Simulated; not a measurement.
Two states of GdCu₅

```yaml
crystal:
  lattice:
    - [5.00371, 0.00000, 0.00000]
    - [-2.50185, 4.33334, 0.00000]
    - [0.00000, 0.00000, 4.11483]
  atoms:
    - { symbol: Cu, position: [0.50000, 0.00000, 0.50000] }
    - { symbol: Cu, position: [0.50000, 0.50000, 0.50000] }
    - { symbol: Cu, position: [0.00000, 0.50000, 0.50000] }
    - { symbol: Cu, position: [0.33330, 0.66670, 0.00000] }
    - { symbol: Cu, position: [0.66660, 0.33330, 0.00000] }
    - { symbol: Gd, position: [0.00000, 0.00000, 0.00000] }
```

The numbers come from plane-wave PAW DFT: PBE, 420 eV, 6×6×6 Γ-centred k points, gaussian occupations (width 0.2234 eV). Nothing was relaxed.

State A: Gd6 down (collinear spin). State B: Gd6 up (collinear spin).

Task: Which state is lower, and how do they differ?

Result: State B is lower by 836.3 meV an atom at zero smearing; in free energy at this smearing B lies -829.8 meV an atom from A.

```json
{"state": "A", "free energy (meV/atom)": "829.8", "largest moment in a small sphere (μB)": "1.50", "net moment (μB/cell)": "1.56", "gap on mesh (eV)": "metal", "pressure (GPa)": "3.5", "largest force (eV/Å)": "0.00"}
{"state": "B", "free energy (meV/atom)": "0.0", "largest moment in a small sphere (μB)": "6.96", "net moment (μB/cell)": "7.26", "gap on mesh (eV)": "metal", "pressure (GPa)": "2.6", "largest force (eV/Å)": "0.00"}
```

Origin: a database entry at a rescaled volume. Caveats: wide smearing; f shells without a U or exact exchange are poorly placed.

Timing: of two timed runs behind this (inputs of 6 atoms), the shorter took 86 s of wall time and the longer 90 s, on one thread (processor not recorded). The program was a development build.
